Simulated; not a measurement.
The system is Hf2Ni.

```
Hf Ni
1.0
    -3.20250    3.20250    2.62600
     3.20250   -3.20250    2.62600
     3.20250    3.20250   -2.62600
Hf Ni
4 2
Direct
  0.83700 0.66300 0.50000
  0.33700 0.83700 0.17400
  0.16300 0.33700 0.50000
  0.66300 0.16300 0.82600
  0.75000 0.75000 0.00000
  0.25000 0.25000 0.00000
```

| Quantity | Value |
| --- | --- |
| Program | unnamed code |
| Task | single point |
| Functional | PBE |
| Potentials or basis | built-in PAW |
| Cutoff | 420 eV (not typed: the program's choice for these potentials) |
| k mesh | 7 × 7 × 7 |
| Occupations | fermi-dirac, width 0.05 eV |
| Spin | collinear spin, ferromagnetic start |
| Starting moments | [0.0, 0.0, 0.0, 0.0, 1.0, 1.0] μB |

On this cell: pressure 0.6 GPa; largest force 0.141 eV/Å; net moment 0.00 μB per cell; band gap on the k mesh none (metal or under the smearing width).

The same run follows on a disturbed copy (atoms moved at random, drawn with an rms of 0.05 Å):

```xyz
6
Lattice="-3.2025 3.2025 2.6260 3.2025 -3.2025 2.6260 3.2025 3.2025 -2.6260" Properties=species:S:1:pos:R:3 pbc="T T T"
Hf    1.0493    2.1278    2.5991
Hf    2.1230   -1.0701    2.6274
Hf    2.1750    1.0722    0.0157
Hf    1.1148    4.2849    0.0460
Ni   -0.0265   -0.0787    3.9607
Ni    0.0082    0.0202    1.3126
```

Q: What changes?

A: The energy (extrapolated to zero smearing) moves by +10.8 meV/atom; pressure 1.3 GPa; largest force 0.595 eV/Å; net moment 0.00 μB per cell; band gap on the k mesh none (metal or under the smearing width).

Forces in eV/Å, atoms in the order of the input:
```
Hf  -0.036  0.066  0.426
Hf   0.381  0.223  0.134
Hf  -0.151 -0.266 -0.235
Hf  -0.395 -0.309 -0.320
Ni   0.286  0.490 -0.022
Ni  -0.084 -0.203  0.017
```

Stress tensor (GPa, compression positive):
```
 1.18 -0.56  0.16
-0.56  1.07  0.42
 0.16  0.42  1.66
```

Caveats: the starting moments weren't kept.

Timing: of two timed runs behind this (PBE single point; inputs of 6 atoms), the shorter took 35 s of wall time and the longer 5 min, on 2 threads of Arm Neoverse V2. Launch command: `dft run input.yaml --threads 2 --pin off --max-ram 5120MiB --backend cpu --events-out ev --progress --plain --runs-dir out`. The hosts were shared with other jobs. The program was a development build.
